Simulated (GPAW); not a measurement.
# AlIr (Pm-3m) in GPAW: a series of runs

Aim: see how the results for AlIr move with the level of theory and the settings. Levels: PBEsol, LDA. Tasks: band structure, equation of state.

Everything below comes from runs of GPAW 26.7.0. Logs are shortened: lines on timing, memory, paths and dates and some standing lists are left out, and cuts for length are marked. The log counts tension as positive stress, the text compression.

## 1. Starting point

Symmetry: Pm-3m, No. 221, cubic system. The conventional cell has a = 2.995 Å, b = 2.995 Å, c = 2.995 Å, α = 90.00°, β = 90.00°, γ = 90.00°. Around Ir (site symmetry m-3m) lie 8 Al at 2.59 Å. Around Al (site symmetry m-3m) lie 8 Ir at 2.59 Å.

The cell comes from a database or a generator and needn't be the stable form of this composition.

## 2. Band structure, PBEsol

Input file run.py:

```python
from ase import Atoms
from ase.dft.bandgap import bandgap
from ase.io import write
from ase.units import GPa
from gpaw import GPAW, PW, setup_paths

setup_paths.insert(0, '.')

atoms = Atoms(['Ir', 'Al'],
              cell=[[2.99455485, 0.0, 0.0],
                    [0.0, 2.99455485, 0.0],
                    [0.0, 0.0, 2.99455485]],
              scaled_positions=[[0.5, 0.5, 0.5],
                                [0.0, 0.0, 0.0]],
              pbc=True)

calc = GPAW(mode=PW(600),
            xc='PBEsol',
            kpts={'size': (9, 9, 9), 'gamma': True},
            occupations={'name': 'fermi-dirac', 'width': 0.05},
            nbands=19,
            convergence={'density': 1e-05, 'energy': 1e-05},
            maxiter=150,
            txt='gpaw.txt')
atoms.calc = calc
energy = atoms.get_potential_energy()
forces = atoms.get_forces()
stress = atoms.get_stress()
calc.write('gs.gpw')
write('result.traj', atoms)
print(f'Energy: {energy:.6f} eV')
print('Forces (eV/A):')
print(forces.round(4))
print('Stress (GPa):', (stress / GPa).round(3))
print('Fermi level:', round(calc.get_fermi_level(), 4), 'eV')
print(f'Gap: {bandgap(calc)[0]:.4f} eV, direct: {bandgap(calc, direct=True)[0]:.4f} eV')

path = atoms.cell.bandpath('GXMGRX,MR', npoints=100, eps=1e-4)
bs_calc = calc.fixed_density(kpts=path, symmetry='off', nbands=28,
                             convergence={'bands': 'CBM+6.0', 'eigenstates': 1e-6}, txt='bands.txt')
bs = bs_calc.band_structure()
bs.write('bs.json')
print(f'Gap on the path: {bandgap(bs_calc)[0]:.4f} eV')
```

Potentials or basis: PAW data sets generated in the run's folder for this functional, pw.

Run with:

```
$ gpaw-setup -f PBEsol Al Ir
$ OMP_NUM_THREADS=1 python run.py
```

gpaw.txt:

```text
__  _  _
 | _ |_)|_||  |
 |__||  | ||/\| - 26.7.0

Input parameters:
  mode=PW(ecut=600.0),
  convergence={'density': 1e-05, 'energy': 1e-05},
  kpts=MonkhorstPack(size=(9, 9, 9), gamma=True),
  maxiter=150,
  nbands=19,
  occupations=Occupations(name='fermi-dirac', width=0.05),
  xc=XC(name='PBEsol')

Diagonalizing LCAO Hamiltonian
Converting LCAO to pw mode
   .------.
  /|      |
 * |      |
 | |  Ir  |
 | .------.
 |/      /
 Al-----*

Atoms  # Å, Bohr magnetons
|   | symbol |        x |        y |        z |    initial magnetic moments |
|---|--------|----------|----------|----------|-----------------------------|
| 0 |     Ir | 1.497277 | 1.497277 | 1.497277 | ( 0.0000,  0.0000,  0.0000) |
| 1 |     Al | 0.000000 | 0.000000 | 0.000000 | ( 0.0000,  0.0000,  0.0000) |

Unit cell  # Å
| periodic |        x |        y |        z |  lengths |    angles |
|----------|----------|----------|----------|----------|-----------|
|      yes | 2.994555 | 0.000000 | 0.000000 | 2.994555 | 90.000000 |
|      yes | 0.000000 | 2.994555 | 0.000000 | 2.994555 | 90.000000 |
|      yes | 0.000000 | 0.000000 | 2.994555 | 2.994555 | 90.000000 |

Number of symmetries: 48
Symmetry operations  # r_c * U_cc + t_c -> r_c
|    | kind |            matrix            |
|----|------|------------------------------|
|  0 |  E   |  1, 0, 0,  0, 1, 0,  0, 0, 1 |
|  1 |  σ   |  1, 0, 0,  0, 1, 0,  0, 0,-1 |
|  2 |  σ   |  1, 0, 0,  0, 0, 1,  0, 1, 0 |
|  3 |  C4  |  1, 0, 0,  0, 0, 1,  0,-1, 0 |
|  4 |  C4  |  1, 0, 0,  0, 0,-1,  0, 1, 0 |
|  5 |  σ   |  1, 0, 0,  0, 0,-1,  0,-1, 0 |
|  6 |  σ   |  1, 0, 0,  0,-1, 0,  0, 0, 1 |
|  7 |  C2  |  1, 0, 0,  0,-1, 0,  0, 0,-1 |
|  8 |  σ   |  0, 1, 0,  1, 0, 0,  0, 0, 1 |
|  9 |  C2  |  0, 1, 0,  1, 0, 0,  0, 0,-1 |
| 10 |  C3  |  0, 1, 0,  0, 0, 1,  1, 0, 0 |
| 11 |  S6  |  0, 1, 0,  0, 0, 1, -1, 0, 0 |
| 12 |  S6  |  0, 1, 0,  0, 0,-1,  1, 0, 0 |
| 13 |  C3  |  0, 1, 0,  0, 0,-1, -1, 0, 0 |
| 14 |  C4  |  0, 1, 0, -1, 0, 0,  0, 0, 1 |
| 15 |  S4  |  0, 1, 0, -1, 0, 0,  0, 0,-1 |
| 16 |  C3  |  0, 0, 1,  1, 0, 0,  0, 1, 0 |
| 17 |  S6  |  0, 0, 1,  1, 0, 0,  0,-1, 0 |
| 18 |  σ   |  0, 0, 1,  0, 1, 0,  1, 0, 0 |
| 19 |  C4  |  0, 0, 1,  0, 1, 0, -1, 0, 0 |
| 20 |  C2  |  0, 0, 1,  0,-1, 0,  1, 0, 0 |
| 21 |  S4  |  0, 0, 1,  0,-1, 0, -1, 0, 0 |
| 22 |  S6  |  0, 0, 1, -1, 0, 0,  0, 1, 0 |
| 23 |  C3  |  0, 0, 1, -1, 0, 0,  0,-1, 0 |
| 24 |  S6  |  0, 0,-1,  1, 0, 0,  0, 1, 0 |
| 25 |  C3  |  0, 0,-1,  1, 0, 0,  0,-1, 0 |
| 26 |  C4  |  0, 0,-1,  0, 1, 0,  1, 0, 0 |
| 27 |  σ   |  0, 0,-1,  0, 1, 0, -1, 0, 0 |
| 28 |  S4  |  0, 0,-1,  0,-1, 0,  1, 0, 0 |
| 29 |  C2  |  0, 0,-1,  0,-1, 0, -1, 0, 0 |
| 30 |  C3  |  0, 0,-1, -1, 0, 0,  0, 1, 0 |
| 31 |  S6  |  0, 0,-1, -1, 0, 0,  0,-1, 0 |
| 32 |  C4  |  0,-1, 0,  1, 0, 0,  0, 0, 1 |
| 33 |  S4  |  0,-1, 0,  1, 0, 0,  0, 0,-1 |
| 34 |  S6  |  0,-1, 0,  0, 0, 1,  1, 0, 0 |
| 35 |  C3  |  0,-1, 0,  0, 0, 1, -1, 0, 0 |
| 36 |  C3  |  0,-1, 0,  0, 0,-1,  1, 0, 0 |
| 37 |  S6  |  0,-1, 0,  0, 0,-1, -1, 0, 0 |
| 38 |  σ   |  0,-1, 0, -1, 0, 0,  0, 0, 1 |
| 39 |  C2  |  0,-1, 0, -1, 0, 0,  0, 0,-1 |
| 40 |  σ   | -1, 0, 0,  0, 1, 0,  0, 0, 1 |
| 41 |  C2  | -1, 0, 0,  0, 1, 0,  0, 0,-1 |
| 42 |  C2  | -1, 0, 0,  0, 0, 1,  0, 1, 0 |
| 43 |  S4  | -1, 0, 0,  0, 0, 1,  0,-1, 0 |
| 44 |  S4  | -1, 0, 0,  0, 0,-1,  0, 1, 0 |
| 45 |  C2  | -1, 0, 0,  0, 0,-1,  0,-1, 0 |
| 46 |  C2  | -1, 0, 0,  0,-1, 0,  0, 0, 1 |
| 47 |  i   | -1, 0, 0,  0,-1, 0,  0, 0,-1 |

BZ-sampling:
  Number of BZ points: 729
  Number of IBZ points: 35

  Monkhorst-Pack size: [9, 9, 9]
  Monkhorst-Pack shift: [0, 0, 0]

K-points  # in reciprocal-cell coordinates
|     |                                coordinates |     weight |
|-----|--------------------------------------------|------------|
|   0 | (  0.00000000,   0.00000000,   0.00000000) | 0.00137174 |
|   1 | (  0.11111111,   0.00000000,   0.00000000) | 0.00823045 |
|   2 | (  0.11111111,   0.11111111,   0.00000000) | 0.01646091 |
|   3 | (  0.11111111,   0.11111111,   0.11111111) | 0.01097394 |
|   4 | (  0.22222222,   0.00000000,   0.00000000) | 0.00823045 |
|   5 | (  0.22222222,   0.11111111,   0.00000000) | 0.03292181 |
|   6 | (  0.22222222,   0.11111111,   0.11111111) | 0.03292181 |
|   7 | (  0.22222222,   0.22222222,   0.00000000) | 0.01646091 |
|   8 | (  0.22222222,   0.22222222,   0.11111111) | 0.03292181 |
|   9 | (  0.22222222,   0.22222222,   0.22222222) | 0.01097394 |
| ... |                                            |            |
|  34 | (  0.44444444,   0.44444444,   0.44444444) | 0.01097394 |

Plane wave coefficients: 922
Cutoff: 600.0 eV

Spin-components: 1 (collinear spins)
Bands:           19
Projectors:      11
Spin-degeneracy: 2
Datatype:        complex128

Parallelization:
  kpt:    1
  domain: 1
  band:   1

Density:
  Valence electrons: 18.0
  Components: 1
  Grid points: [18 18 18]
  Charge: 0.0  # |e|

Potential:
  Grid points: [18 18 18]

species:
  Ir:
    name:    Iridium
    Z:       77.0
    valence: 15
    core:    62
    charge:  0.0  # [|e|]
    compensation charges:
      type: gauss
      rc: 0.40  # [Å]
      lmax: 2
    cutoffs:
      filter: 2.40  # [Å]
      core: 2.36  # [Å]
    projectors
    | kind |    occ | energy [eV] | rcut [Å] |
    |------|--------|-------------|----------|
    |   6s |  2.000 |      -6.350 |    1.296 |
    |   5p |  6.000 |     -54.763 |    1.328 |
    |   6p |  0.000 |      -1.184 |    1.328 |
    |   5d |  7.000 |      -7.197 |    1.286 |
    |    s |        |      20.861 |    1.296 |
    |    d |        |      20.014 |    1.286 |

    Using partial waves for Ir as LCAO basis

  Al:
    name:    Aluminium
    Z:       13.0
    valence: 3
    core:    10
    charge:  0.0  # [|e|]
    compensation charges:
      type: gauss
      rc: 0.34  # [Å]
      lmax: 2
    cutoffs:
      filter: 1.91  # [Å]
      core: 2.36  # [Å]
    projectors
    | kind |    occ | energy [eV] | rcut [Å] |
    |------|--------|-------------|----------|
    |   3s |  2.000 |      -7.715 |    1.085 |
    |   3p |  1.000 |      -2.689 |    1.085 |
    |    s |        |      19.497 |    1.085 |
    |    p |        |      24.522 |    1.085 |
    |    d |        |       0.000 |    1.085 |

    Using partial waves for Al as LCAO basis

Reference energy: -490938.009548  # eV

eigensolver:
  PPCG
  Converge bands: occupied
  niter=2

density mixing:
  MSR1-Mixer
  Pratt-step length: 0.05
  Maximum mixing coefficient: 0.75
  Old densities: 10
  SVD Regularization: 0.005
  Good broyden scale: 1.0
  Trust region scale: 1.0
  Backstep threshold: 4.0
  History deletion threshold: 6.0
  Fourier metric: weight=20.0, sigma=0.015

occupation numbers:
  Fermi-Dirac:
    width: 0.0500  # eV

poisson solver:
  ecut: 4800.0  # eV

xc functional:
  name: PBEsol with 2 nearest neighbor stencil

convergence criteria:
- Maximum integral of absolute [dens]ity change: 1e-05 electrons / valence electron
- Maximum [total energy] change in last 3 cyles: 1e-05 eV / valence electron
- Maximum integral of absolute [eigenst]ate change: 4e-08 eV^2 / valence electron
maximum number of iterations: 150

SCF iterations
|iter     | |      energy | eigst |  dens |
|---------|-|-------------|-------|-------|
|iter:   1| |  -16.227966 | +0.35 |       |
|iter:   2| |  -16.226006 | -2.73 | -1.33 |
|iter:   3| |  -16.228174 | -2.32 | -1.36 |
|iter:   4| |  -16.237114 | -3.00 | -1.91 |
|iter:   5| |  -16.237792 | -4.22 | -2.51 |
|iter:   6| |  -16.237812 | -4.96 | -2.90 |
|iter:   7| |  -16.237809c| -6.73 | -4.23 |
|iter:   8| |  -16.237812c| -7.26 | -4.14 |
|iter:   9| |  -16.237812c| -8.54c| -5.52c|

Converged in 9 steps
Energy contributions relative to reference atoms: (reference = -490938.009548)

Energy contributions:
  Kinetic:          11.637099
  Coulomb:          -8.244332
  Zero:             -0.231846
  External:          0.000000
  Xc:              -19.396623
  Entropy:          -0.004221
  Spinorbit:         0.000000
  ----------------------------
  Free energy:     -16.239922
  Extrapolated:    -16.237812

dipole moment: (-5.111638, -5.111638, -5.111638)  # |e|*Ang

Fermi level: 12.528
Eigenvalues  # (at kpt = [0.000, 0.000, 0.000])
| band index |      eig [eV] | occ [0-2] |
|------------|---------------|-----------|
|          0 |       -37.034 |     2.000 |
|          1 |       -37.034 |     2.000 |
|          2 |       -37.034 |     2.000 |
|          3 |         0.333 |     2.000 |
|          4 |         6.744 |     2.000 |
|          5 |         6.744 |     2.000 |
[... 9 lines left out ...]
|         15 |        30.882 |     0.000 |
|         16 |        30.882 |     0.000 |
|        ... |               |           |
|         18 |        33.074 |     0.000 |

No gap
No difference between direct/indirect transitions

Forces  # eV/Ang
|        x |        y |        z |
|----------|----------|----------|
| -0.00000 | -0.00000 | -0.00000 |  # Ir   0
|  0.00000 |  0.00000 |  0.00000 |  # Al   1

Stress tensor  # eV/Ang^3
|         x |         y |        z |
|-----------|-----------|----------|
|  0.004815 | -0.000000 | 0.000000 |
| -0.000000 |  0.004815 | 0.000000 |
|  0.000000 |  0.000000 | 0.004815 |

# Writing to gs.gpw (mode='')
```

Run time: 32 s. Hardware: 1 thread of Arm Neoverse V2, shared host; peak memory 0.22 GiB.

What came out:

- Free energy: -16.2399 eV
- Pressure: -0.8 GPa
- Band gap along the path: none (metal or under the smearing width)

Levels at the corners of the path, in eV from the Fermi level:
```csv
point,band 7,band 8,band 9,band 10,band 11,band 12
Γ,-1.71,-1.71,-1.71,4.30,4.30,4.30
X,-3.64,-3.64,-1.42,0.30,5.94,9.16
M,-3.19,-3.19,-3.19,-0.22,2.31,5.21
Γ,-1.71,-1.71,-1.71,4.30,4.30,4.30
R,-0.11,-0.11,1.07,2.07,2.07,2.07
X,-3.64,-3.64,-1.42,0.30,5.94,9.16
M,-3.19,-3.19,-3.19,-0.22,2.31,5.21
R,-0.11,-0.11,1.07,2.07,2.07,2.07
```

Caveat: spin-orbit coupling is left out, which moves the levels of the heavy elements.

## 3. Band structure, LDA

run.py, as its differences from that of step 2:

```diff
@@ -4,5 +4,3 @@
 from ase.units import GPa
-from gpaw import GPAW, PW, setup_paths
-
-setup_paths.insert(0, '.')
+from gpaw import GPAW, PW
 
@@ -17,3 +15,3 @@
 calc = GPAW(mode=PW(600),
-            xc='PBEsol',
+            xc='LDA',
             kpts={'size': (9, 9, 9), 'gamma': True},
```

Potentials or basis: the program's PAW data sets (release 1.2.1) made for this functional, pw.

Run with:

```
$ OMP_NUM_THREADS=1 python run.py
```

Run time: 28 s. Hardware: 1 thread of Arm Neoverse V2, shared host; peak memory 0.22 GiB.

It converged, with:

| Item | Value |
| --- | --- |
| Free energy | -16.9104 eV |
| Pressure | -5.9 GPa |
| Band gap along the path | none (metal or under the smearing width) |

Levels at the corners of the path, in eV from the Fermi level:
| point | band 7 | band 8 | band 9 | band 10 | band 11 | band 12 |
| --- | --- | --- | --- | --- | --- | --- |
| Γ | -1.71 | -1.71 | -1.71 | 4.27 | 4.27 | 4.27 |
| X | -3.63 | -3.63 | -1.42 | 0.28 | 6.00 | 9.15 |
| M | -3.18 | -3.15 | -3.15 | -0.23 | 2.27 | 5.15 |
| Γ | -1.71 | -1.71 | -1.71 | 4.27 | 4.27 | 4.27 |
| R | -0.12 | -0.12 | 0.96 | 2.10 | 2.10 | 2.10 |
| X | -3.63 | -3.63 | -1.42 | 0.28 | 6.00 | 9.15 |
| M | -3.18 | -3.15 | -3.15 | -0.23 | 2.27 | 5.15 |
| R | -0.12 | -0.12 | 0.96 | 2.10 | 2.10 | 2.10 |

Caveat: spin-orbit coupling is left out, which moves the levels of the heavy elements.

## 4. Equation of state, LDA

Input file run.py:

```python
from ase import Atoms
from ase.eos import EquationOfState
from ase.io import Trajectory
from ase.units import GPa
from gpaw import GPAW, PW

atoms = Atoms(['Ir', 'Al'],
              cell=[[2.99455485, 0.0, 0.0],
                    [0.0, 2.99455485, 0.0],
                    [0.0, 0.0, 2.99455485]],
              scaled_positions=[[0.5, 0.5, 0.5],
                                [0.0, 0.0, 0.0]],
              pbc=True)

traj = Trajectory('eos.traj', 'w')
volumes, energies = [], []
for x in [0.94, 0.96, 0.98, 1.0, 1.02, 1.04, 1.06]:
    a = atoms.copy()
    a.set_cell(atoms.cell * x**(1 / 3), scale_atoms=True)
    calc = GPAW(mode=PW(600),
                xc='LDA',
                kpts={'size': (9, 9, 9), 'gamma': True},
                occupations={'name': 'fermi-dirac', 'width': 0.05},
                nbands=19,
                convergence={'density': 1e-05, 'energy': 1e-05},
                maxiter=150,
                txt=f'eos-{x:.2f}.txt')
    a.calc = calc
    energies.append(a.get_potential_energy(force_consistent=True))
    volumes.append(a.get_volume())
    p = -a.get_stress()[:3].mean() / GPa
    calc.write(f'eos-{x:.2f}.gpw')
    traj.write(a)
    print(f'{x:.2f} {volumes[-1]:10.4f} A^3 {energies[-1]:14.6f} eV {p:9.3f} GPa', flush=True)

v0, e0, B = EquationOfState(volumes, energies, eos='birchmurnaghan').fit()
print(f'V0 = {v0:.4f} A^3, E0 = {e0:.6f} eV, B0 = {B / GPa:.2f} GPa')
```

Run with:

```
$ OMP_NUM_THREADS=1 python run.py
```

Wall time 67 s (1 thread of Arm Neoverse V2, shared host); peak memory 0.2 GiB.

It converged, with:

```
Equilibrium volume                      : 13.11 Å³/atom
Bulk modulus                            : 258 GPa
Pressure derivative of the bulk modulus : 4.6
```

Energy against volume, from the lowest point:
```csv
volume (Å³/atom),energy (meV/atom)
12.621,15.72
12.890,2.99
13.158,0.00
13.427,5.72
13.695,19.19
13.964,39.57
14.232,66.10
```

Spin-orbit coupling is left out, which matters for the levels of Ir.

## 5. For comparison

An earlier run on the cell as given: functional PBEsol; potentials or basis PAW data sets generated in the run's folder for this functional; cutoff 600 eV; basis pw; k mesh 9 × 9 × 9; occupations fermi-dirac, width 0.05 eV; no spin polarisation.

* Pressure: -0.8 GPa
* Band gap on the k mesh: none (metal or under the smearing width)

## 6. Overview

```csv
task,level,potentials or basis,band path,band points,pressure (GPa)
band structure,PBEsol,"PAW data sets generated in the run's folder for this functional, pw","GXMGRX,MR",100,-0.8
band structure,LDA,"the program's PAW data sets (release 1.2.1) made for this functional, pw","GXMGRX,MR",100,-5.9
equation of state,LDA,"the program's PAW data sets (release 1.2.1) made for this functional, pw",-,-,-
single point,PBEsol,"PAW data sets generated in the run's folder for this functional, pw",-,-,-0.8
```

Alike in all rows: no spin polarisation; cell as given; k mesh 9 × 9 × 9; cutoff (eV) 600; smearing fermi-dirac 0.05 eV.

Caveats: spin-orbit coupling is left out, which moves the levels of the heavy elements (some runs).

Absolute energies hang on the potentials; compare differences alone.
